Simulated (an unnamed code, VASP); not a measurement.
Two plane-wave programs on HC4

```
C H
1.0
     5.03500    0.00000    0.00000
     0.00000    2.51750    0.00000
     0.00000    0.00000   19.73290
C H
16 4
Direct
  0.50000 0.50000 0.23577
  0.00000 0.50000 0.23577
  0.50000 0.00000 0.28087
  0.00000 0.00000 0.28087
  0.75000 0.00000 0.32598
  0.25000 0.00000 0.32598
  0.75000 0.50000 0.37109
  0.25000 0.50000 0.37109
  0.00000 0.50000 0.42011
  0.50000 0.50000 0.41295
  0.00000 0.00000 0.46810
  0.50000 0.00000 0.45521
  0.26846 0.00000 0.50887
  0.73154 0.00000 0.50887
  0.36352 0.50000 0.54322
  0.63648 0.50000 0.54322
  0.64291 0.50000 0.19825
  0.35709 0.50000 0.19825
  0.14236 0.50000 0.19806
  0.85764 0.50000 0.19806
```

Alike in both runs: functional r2SCAN; k mesh 5 × 10 × 1; occupations gaussian, width 0.05 eV; no spin polarisation.

The unnamed code relaxed the structure, and its values are those at the end. VASP's run is a single point on that final structure, the one shown.

```csv
,VASP,unnamed code
version,VASP 6.6.1,unnamed code
potentials or method,"VASP PAW PBE potentials, release 64 (C, H)","scalar-relativistic, plane waves, PAW"
plane-wave cutoff (eV),520,500
valence electrons in the cell,68,68
```

VASP gave:

* gap on the k mesh at the Fermi level (eV): 1.51
* least direct gap on the mesh (eV): 1.87
* rms of the force components (eV/Å): 0.491

Problem. Estimate the unnamed code's values.

Solution. gap on the k mesh at the Fermi level (eV): 1.52; least direct gap on the mesh (eV): 1.88; rms of the force components (eV/Å): 0.480.

Caveats: the PAW data sets were made with another functional, which shifts forces and pressure a little (VASP). r2SCAN opens gaps a little over a GGA but as a rule still falls short of measured ones.

How long it took:

- unnamed code: 117 s of wall time on 4 threads of an Arm Neoverse V1, started by `dft run input.yaml --threads 4 --pin off --max-ram 12288MiB --backend cpu --events-out ev --progress --plain --runs-dir out`.

Each time is that of a single run on a shared host, so it is rough. The unnamed code's time covers its whole relaxation, of 7 steps. The unnamed code was a development build. These times show the scale of the cost.
